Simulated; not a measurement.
IF₇: Field gradients at the nuclei

The cell is a computed structure from the Materials Project (it need not be an observed phase).

```cif
data_IF7
_symmetry_space_group_name_H-M 'Aea2'
_symmetry_Int_Tables_number 41
_cell_length_a 8.9071
_cell_length_b 8.5662
_cell_length_c 6.0269
_cell_angle_alpha 90.000
_cell_angle_beta 90.000
_cell_angle_gamma 90.000
loop_
_atom_site_label
_atom_site_type_symbol
_atom_site_symmetry_multiplicity
_atom_site_Wyckoff_symbol
_atom_site_fract_x
_atom_site_fract_y
_atom_site_fract_z
I I 4 a 0.0000 0.0000 0.6332
F3 F 8 b 0.8912 0.1756 0.7249
F4 F 8 b 0.4040 0.9175 0.8822
F6 F 8 b 0.3374 0.1281 0.1404
F11 F 4 a 0.0000 0.0000 0.9435
```

One atom of each set is listed; the run and its k-mesh use a cell of 16 atoms with edges of 8.91, 5.24, 5.24 Å.

Level of theory: DFT, r2SCAN, plane waves and PAW, scalar-relativistic, 500 eV cutoff, Γ-centred 3×4×4 k-points, Fermi–Dirac smearing 0.02 eV.

V_zz is the principal component of the electric field gradient with the largest magnitude, η = (V_xx − V_yy)/V_zz and C_Q = eQV_zz/h. ν_Q = 3|C_Q|/[2I(2I − 1)].

¹²⁷I: I = 5/2, Q = -688.2 mb. Quadrupole moments are those of Pyykkö's year-2017 table.

**Question.** Give the quadrupolar parameters of the distinct sites.

**Answer.** 

| site | atoms | first shell | C_Q (MHz) | η | ν_Q (MHz) |
| --- | --- | --- | --- | --- | --- |
| I | 2 | 7 F at 1.82–1.88 Å | -100 | 0.12 | 15.0 |

F has no stable isotope with a ground-state quadrupole moment in the table, so these sites are left out.

Without spin–orbit coupling the gradients at and beside I can be off by some per cent, at some sites by more. With these PAW files V_zz is typically within 2 to 3 % of all-electron values, but misses above 10 % occur on I.

The run behind this (16 atoms in its input) needed 94 s on one thread of Arm Neoverse V1. The command was `dft run input.yaml --threads 1 --pin off --max-ram 2560MiB --backend cpu --events-out ev --progress --plain --runs-dir out`. The host was shared with other jobs. The program was a development build.
